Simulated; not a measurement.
## CaC2 (I4/mmm) under several functionals

Plane-wave DFT with scalar-relativistic PAW potentials. The same structure was relaxed (cell and atoms, symmetry kept) in separate runs at each level. Whether it is the stable form of this composition wasn't checked. No spin polarisation.

```csv
level,cutoff (eV),k mesh,V (Å³/atom),a (Å),c (Å),gap (eV)
LDA,420,10×10×10,14.775,3.758,6.278,0.87
PBEsol,420,10×10×10,15.415,3.820,6.338,1.05
PBE+D3(BJ),420,10×10×10,15.593,3.837,6.353,1.23
```

Problem. Where does PBE (420 eV, k mesh 10×10×10) fall?

Solution. V (Å³/atom) 16.116, a (Å) 3.890, c (Å) 6.392, gap (eV) 1.36. Its volume is the largest of the set. The usual order of volumes, LDA < PBEsol < PBE, holds here (14.775, 15.415, 16.116 Å³/atom). As a rule LDA overbinds; PBEsol, built on the gradient expansion of slowly varying densities, lies between LDA and PBE; PBE's stronger gradient term for exchange weakens bonds. Adding D3 to PBE changes the volume by -3.2 %; the term is attractive, so it pulls cells in. In ionic crystals its C6 for cations, set by coordination number and not by charge, is often too large, so it can pull in too far. Each gap belongs to its own cell, so it mixes the functional's effect with that of the volume; gaps are the least found on the k mesh or on a band path.

Wall-clock times with 3 atoms in the input: PBE cell relaxation, 23 s; LDA cell relaxation, 35 s; PBE+D3(BJ) cell relaxation, 35 s; PBEsol cell relaxation, 51 s. They ran on one thread of Arm Neoverse V1 (where recorded). Each time covers all that its run computed. Some hosts were shared, so the times are rough. The program was a development build.
